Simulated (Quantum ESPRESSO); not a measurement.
**ThSi2 under changes of volume**

One of the cells (19.732 Å³/atom); the others are scaled copies at fixed shape and fractional positions:

```
CELL_PARAMETERS angstrom
4.01139 0.00000 0.00000
-2.00570 3.47397 0.00000
0.00000 0.00000 4.24795
ATOMIC_POSITIONS crystal
Th 0.00000 0.00000 0.00000
Si 0.66667 0.33333 0.50000
Si 0.33333 0.66667 0.50000
```

* Program: Quantum ESPRESSO 7.5
* Functional: PBE
* Potentials or basis: unnamed-code NC SR PBE actinides with PseudoDojo
* Cutoff: 952 eV
* Density cutoff: 3810 eV
* k mesh: 8 × 8 × 6
* Occupations: fermi-dirac, width 0.05 eV
* Spin: no spin polarisation

```tsv
volume (Å³/atom)	energy over the lowest point (meV/atom)	pressure (GPa)
18.572	70.61	13.2
18.959	42.85	9.9
19.345	22.69	6.9
19.732	9.32	4.3
20.119	?	?
20.506	0.00	-0.3
```

Task: What does the run at 20.119 Å³/atom give?

Result: Energy over the lowest point 1.92 meV/atom; pressure 1.9 GPa.

Worked out: A Birch-Murnaghan fit of order 3 (a polynomial in V^(-2/3)) to the other rows has its minimum at 20.46 Å³/atom with B0 = V·E''(V) = 107 GPa and B' = 5.0 at fixed shape and positions, which overstates the stiffness. It gives 1.96 meV/atom at 20.119 Å³/atom, against the run's 1.92, and -dE/dV = 1.9 GPa, against 1.9.

Energies are extrapolated to zero smearing.

Time and hardware: 6 timed runs behind this (PBE single point; inputs of 3 atoms) needed 81 s to 2 min of wall time each (median 1.7 min), on 2 threads of Arm Neoverse V2. Launch command: `OMP_NUM_THREADS=2 pw.x -in pw.in > pw.out`. The hosts were shared with other jobs, which can slow a run.
